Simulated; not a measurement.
Mg3Si:

```xyz
4
Lattice="3.1273 0.0000 0.0000 0.0000 4.9352 0.0000 0.0000 0.0000 5.1963" Properties=species:S:1:pos:R:3 pbc="T T T"
Si    1.5636    0.0000    0.8541
Mg    1.5636    2.4676    4.3721
Mg    0.0000    2.4676    1.6965
Mg    0.0000    0.0000    3.4700
```

The cell comes from a database or a generator and needn't be the stable form of this composition.

Base run:

- Program: an electronic-structure code
- Functional: PBEsol
- Potentials or basis: built-in PAW
- Cutoff: 420 eV
- Density cutoff: 1680 eV
- k mesh: 9 × 6 × 5
- Occupations: fermi-dirac, width 0.05 eV
- Spin: no spin polarisation

Its results: band gap on the k mesh none (metal or under the smearing width); pressure -1.2 GPa; largest force 0.035 eV/Å.

Q: The run is repeated on the same cell with these changes: functional from PBEsol to PBE. What comes out?

A: Band gap on the k mesh none (metal or under the smearing width); pressure -0.1 GPa; largest force 0.033 eV/Å.

PBE binds less tightly than PBEsol, so the same cell stands under more pressure.

Caveats: the PAW data sets come from PBE, with cores solved anew for the run's functional, which leaves a small shift of forces and pressure (some runs).

Not every run made on this cell is shown here.

Wall times with 4 atoms in the input: PBE single point, 2.5 s on 2 threads of AMD EPYC 7R43 (Zen 3); PBEsol single point, 6.4 s on one thread of Intel Xeon at 2.3 GHz. This isn't a like-for-like benchmark. The hosts were shared with other jobs. The program was a development build.
